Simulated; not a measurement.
Level of theory: DFT PBE, scalar-relativistic, plane waves, PAW. Cutoff 420 eV, Γ-centred meshes of about 0.25 Å⁻¹ or finer for metals and 0.3 Å⁻¹ for insulators (2π included), Gaussian smearing. No spin polarisation.

A is a structure of Li3As on record, a cell as deposited in COD. B is the lowest cell that a search over 31 trial structures found without seeing A, relaxed at this level.

A.

```
Li As
1.0
     4.38700    0.00000    0.00000
    -2.19350    3.79925    0.00000
     0.00000    0.00000    7.81000
Li As
6 2
Cartesian
  0.0000 0.0000 1.9525
  0.0000 0.0000 5.8575
  0.0000 2.5328 4.6626
  2.1935 1.2664 0.7576
  0.0000 2.5328 7.0524
  2.1935 1.2664 3.1474
  0.0000 2.5328 1.9525
  2.1935 1.2664 5.8575
```

B.

```
Li As
1.0
     0.00000    3.06554    3.06554
     3.06554    0.00000    3.06554
     3.06554    3.06554    0.00000
Li As
3 1
Direct
  0.75000 0.75000 0.75000
  0.25000 0.25000 0.25000
  0.50000 0.50000 0.50000
  0.00000 0.00000 0.00000
```

Question: Relax A in the same way. Is it the structure of B, and which is lower?

Answer: The two differ. A relaxes to P6_3/mmc (No. 194), 23 meV/atom lower than B; its volume changes by −1.3 % to 16.06 Å³/atom. The search missed it, and its leader isn't the ground state at this level.

Some types were kept out of the candidates beforehand, so the set may lack a known form.

Of two of the runs behind this (PBE cell relaxation; inputs of 4 to 8 atoms), the shorter needed 2.6 s of wall time and the longer 5.3 s, on one thread of Intel Xeon 6975P-C (Granite Rapids). Launch command: `dft run input.yaml --threads 1 --pin off --max-ram 2560MiB --backend cpu --events-out ev --progress --plain --runs-dir out`. The hosts were shared, and the program was a development build.
